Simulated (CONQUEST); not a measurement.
## Te2Pd (Merenskyite) under changes of volume

One of the cells (24.111 Å³/atom); the others are scaled copies at fixed shape and fractional positions:

```xyz
6
Lattice="4.0365 0.0000 0.0000 0.0000 5.1262 0.0000 0.0000 0.0000 6.9914" Properties=species:S:1:pos:R:3 pbc="T T T"
Te    0.0000    3.8446    2.3305
Te    2.0183    3.8446    5.8262
Te    0.0000    1.2815    4.6609
Te    2.0183    1.2815    1.1652
Pd    0.0000    0.0000    0.0000
Pd    2.0183    0.0000    3.4957
```

| Item | Value |
| --- | --- |
| Program | CONQUEST 1.3 |
| Functional | PBEsol |
| Potentials or basis | PseudoDojo NC PBEsol, DZP, grid of 40 × 48 × 72 points |
| k mesh | 7 × 5 × 4 |
| Occupations | fermi-dirac, width 0.05 eV |
| Spin | no spin polarisation |

```csv
volume (Å³/atom),energy over the lowest point (meV/atom),pressure (GPa),largest force (eV/Å)
22.664,103.92,13.9,1.949
23.147,?,?,?
23.629,38.92,7.8,1.403
24.111,19.43,5.2,1.167
24.593,6.94,3.2,0.948
25.075,0.56,1.1,0.746
25.558,0.00,-0.7,0.563
```

Task: What does the run at 23.147 Å³/atom give?

Result: Energy over the lowest point 66.66 meV/atom; pressure 10.8 GPa; largest force 1.663 eV/Å.

Worked out: A Birch-Murnaghan fit of order 3 (a polynomial in V^(-2/3)) to the other rows has its minimum at 25.38 Å³/atom with B0 = V·E''(V) = 88 GPa and B' = 6.0 at fixed shape and positions, which overstates the stiffness. It gives 66.76 meV/atom at 23.147 Å³/atom, against the run's 66.66, and -dE/dV = 10.7 GPa, against 10.8.

Energies are extrapolated to zero smearing.

Caveats: the cell's inner coordinates are idealised or old, which leaves forces on the atoms; the basis of atomic orbitals isn't converged, which shifts pressures, moduli and gaps.

Timing: 7 timed runs behind this (PBEsol equation of state) took 1.9 to 2.7 min of wall time each (median 2.1 min), on one thread of AMD EPYC 7R43 (Zen 3). Launch command: `OMP_NUM_THREADS=1 Conquest`. The hosts were shared with other jobs.
